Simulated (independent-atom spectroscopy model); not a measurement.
**Simulated characterisation of TbCuAs₂**

Density 8.206 g/cm³ (from a cell in the Crystallography Open Database); formula mass 372 g/mol; mass fractions Tb 42.7 %, Cu 17.1 %, As 40.2 %.

**X-ray optical constants.** With n = 1 − δ + iβ, δ and β are computed by summing Henke factors over the formula unit; they are rough near edges. The attenuation length counts photoabsorption alone, and no critical angle is given where β exceeds 0.3 δ.

```
hν (eV)          δ          β  attenuation length (μm)  critical angle (°)
  91.84  2.626e-02  3.459e-02                   0.0311                   –
  524.9  3.328e-03  1.198e-03                    0.157                   –
    566  2.896e-03  9.721e-04                    0.179                   –
    745  1.676e-03  4.333e-04                    0.306                3.32
 1486.7  4.735e-04  2.870e-04                    0.231                   –
   2210  2.804e-04  8.828e-05                    0.506                   –
 2984.3  1.599e-04  3.076e-05                     1.07                1.02
   3000  1.583e-04  3.019e-05                     1.09                1.02
 4510.8  6.981e-05  7.020e-06                     3.12               0.677
 6930.3  2.849e-05  1.482e-06                     9.61               0.432
```

The total electron density is 2.12 per Å³.

**Electron mean free paths.** Computed with TPP-2M (inelastic) and free-atom Dirac partial waves (elastic, transport); the effective attenuation length for overlayers is L = λ(1 − 0.738 ω) with albedo ω = λ/(λ + λ_tr). The TPP-2M gap parameter is set to 0, which shortens the paths if the solid is an insulator. Both formulas are extrapolated above 2 keV.

TPP-2M valence count per formula unit: 30; free-electron plasmon energy 23.4 eV.

| energy (eV) | inelastic λ (nm) | elastic (nm) | transport (nm) | albedo | attenuation length (nm) |
| --- | --- | --- | --- | --- | --- |
| 200 | 0.606 | 0.416 | 1.27 | 0.323 | 0.462 |
| 288 | 0.740 | 0.489 | 1.47 | 0.334 | 0.557 |
| 300 | 0.758 | 0.498 | 1.50 | 0.336 | 0.570 |
| 700 | 1.33 | 0.756 | 2.95 | 0.311 | 1.02 |
| 978 | 1.70 | 0.900 | 4.23 | 0.286 | 1.34 |
| 1200 | 1.98 | 1.01 | 5.40 | 0.268 | 1.59 |
| 1400 | 2.23 | 1.09 | 6.50 | 0.255 | 1.81 |
| 10000 | 11.0 | 3.55 | 104 | 0.095 | 10.2 |

**Electron-excited X-ray lines.** Calculated thin-foil intensities (RBEB ionisation, xraylib yields and rates) for an ideal detector. Only a fixed set of main lines is modelled (Kα, Kβ; from Sc Lℓ, Lη, Lα, Lβ1-4,6,15, Lγ1-3; from Gd Mα and Mβ, which are rough), and Siegbahn partners within 80 eV are merged at their weighted mean. Lines under 0.5 % are left out.

Conditions: 300 keV beam, spectrum up to 20 keV.

```
energy (keV)  assignment  relative intensity
       0.811       Cu Lℓ                 3.1
       0.831       Cu Lη                0.74
       0.929    Cu Lα1,2                50.4
       0.949      Cu Lβ1                12.9
       1.023    Cu Lβ3,4                 2.5
       1.120       As Lℓ                 4.7
       1.155       As Lη                 1.8
       1.239    Tb Mα1,2                30.9
       1.272       Tb Mβ                12.0
       1.282    As Lα1,2               100.0
       1.317      As Lβ1                42.3
       1.384    As Lβ3,4                 5.9
       5.546       Tb Lℓ                 2.1
       6.269    Tb Lα1,2                51.0
       6.284       Tb Lη                0.61
       6.940      Tb Lβ4                 4.4
       6.977      Tb Lβ1                22.7
       7.097      Tb Lβ3                 6.2
       7.367   Tb Lβ2,15                 8.6
       8.041    Cu Kα1,2                51.0
       8.105      Tb Lγ1                 4.0
       8.413    Tb Lγ2,3                 2.6
       8.905    Cu Kβ1,3                 6.8
      10.532    As Kα1,2                87.8
      11.724    As Kβ1,3                12.8
```
